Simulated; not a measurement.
## What DFT gives for Cs2TeI6

```
CELL_PARAMETERS angstrom
0.00000 5.89359 5.89359
5.89359 0.00000 5.89359
5.89359 5.89359 0.00000
ATOMIC_POSITIONS crystal
I 0.75000 0.25000 0.25000
I 0.25000 0.75000 0.25000
I 0.25000 0.75000 0.75000
I 0.75000 0.25000 0.75000
I 0.25000 0.25000 0.75000
I 0.75000 0.75000 0.25000
Cs 0.25000 0.25000 0.25000
Cs 0.75000 0.75000 0.75000
Te 0.00000 0.00000 0.00000
```

Single point with PBE, no spin polarisation. Cutoff 420 eV, PAW datasets, 4×4×4 Γ-centred k mesh, fermi-dirac filling (width 0.1 eV).

Question: How is the charge shared?

Answer: Bader charges in e: Cs +0.83, Te +0.85, I -0.42. In the mean Te gives up most and I takes most.

Question: What is the band gap?

Answer: The gap is 1.31 eV, indirect (the least direct gap found is 1.65 eV).

Question: What do density and ELF say about some of the short contacts?

Answer: I–Te at 2.95 Å: least valence density 0.35 e/Å³ and ELF 0.54 there. Cs–I at 4.17 Å: least valence density 0.04 e/Å³ and ELF 0.03 there, so no covalent bond. These are pseudo-fields; inside the PAW spheres they differ from the all-electron ones.

Question: What does the stress say?

Answer: The pressure is 0.9 GPa (compression positive), so with the atoms held at these fractions the cell would first expand.

Question: What is the character of the valence top and the conduction bottom?

Answer: Within 0.7 eV of the edges, the states project mainly on I p (97 %) below the gap and on I p (48 %) and Te p (45 %) above it.

Origin: a database entry at a rescaled volume. Caveats: no spin-orbit coupling, which can shift this gap by tenths of an eV.

Run time: the run behind this (9 atoms in its input) took 79 s of wall time on one thread of Intel Xeon 6975P-C (Granite Rapids). Command: `dft run input.yaml --threads 1 --pin off --max-ram 2560MiB --backend cpu --events-out ev --progress --plain --runs-dir out`. The host was shared, and the program was a development build.
